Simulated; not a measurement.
**HfOs: convergence with LAPW's plane-wave cutoff**

One table from this session's results is given with a row withheld; the runs are named, their logs left out.

Computed with an electronic-structure code (DFT, PBE, all-electron LAPW, scalar-relativistic, unless a step's input says otherwise).

## Starting point

It takes space group Pm-3m (No. 221, cubic). The conventional cell has a = 3.239 Å, b = 3.239 Å, c = 3.239 Å, α = 90.00°, β = 90.00°, γ = 90.00°. Hf (site symmetry m-3m) is surrounded by 8 Os at 2.81 Å. Os (site symmetry m-3m) is surrounded by 8 Hf at 2.81 Å.

Structure file:

```
Hf Os
1.0
     3.23900    0.00000    0.00000
     0.00000    3.23900    0.00000
     0.00000    0.00000    3.23900
Hf Os
1 1
Direct
  0.00000 0.00000 0.00000
  0.50000 0.50000 0.50000
```

The cell comes from a crystallographic database entry that wasn't checked; take it as a given geometry, which may be far from equilibrium.

Atoms are numbered in the order of the input: Hf1, Os2.

The first run:

input.yaml reads:

```yaml
crystal:
  lattice:
    - [3.239, 0.0, 0.0]
    - [0.0, 3.239, 0.0]
    - [0.0, 0.0, 3.239]
  atoms:
    - { symbol: Hf, position: [0.0, 0.0, 0.0] }
    - { symbol: Os, position: [0.5, 0.5, 0.5] }
kpoints:
  mp_grid: { grid: [10, 10, 10] }
scf:
  occupations: { method: fermi_dirac, width: 0.05 }
hamiltonian:
  xc: pbe
  pseudopotentials: { kind: all_electron, lapw: { basis_error: 0.001 } }
output:
  forces: true
  stress: true
  eigenvalues: true
basis:
  ecutwfc: 90
```

Launch:

```bash
$ dft run input.yaml --threads 1 --pin off --max-ram 2048MiB --backend cpu --events-out ev --progress --plain --runs-dir out
```

Among the steps run: With plane-wave cutoff typed as 90 eV; With plane-wave cutoff typed as 120 eV; With plane-wave cutoff typed as 260 eV; With plane-wave cutoff typed as 500 eV.

One table of the session follows, with a row left open; its other results are not shown here.

It belongs to the step «The sweep in one table». 

```
cutoff (eV)  pressure (GPa)
         90            9.03
        120               ?
        260            4.31
        500            4.31
```

Q: Estimate the row for cutoff (eV) = 120 from the others.

Worked estimate for «pressure (GPa)». A straight line through the neighbours (90, 9.03) and (260, 4.31) gives 9.03 + (4.31 − 9.03) × (120 − 90) / (260 − 90) = 8.20; a parabola fitted to 3 rows on both sides gives 7.91.

As computed: pressure (GPa): 5.37. In «pressure (GPa)» the line misses by +2.83 and the parabola by +2.54. Between these rows the values bend or scatter more than so simple an estimate can follow.

Energies are those extrapolated to zero smearing.

Time and hardware: 4 timed runs behind this (inputs of 2 atoms) took 9.2 to 30 s of wall time each, on one thread of Intel Xeon 6975P-C (Granite Rapids). The hosts were shared, and the program was a development build.
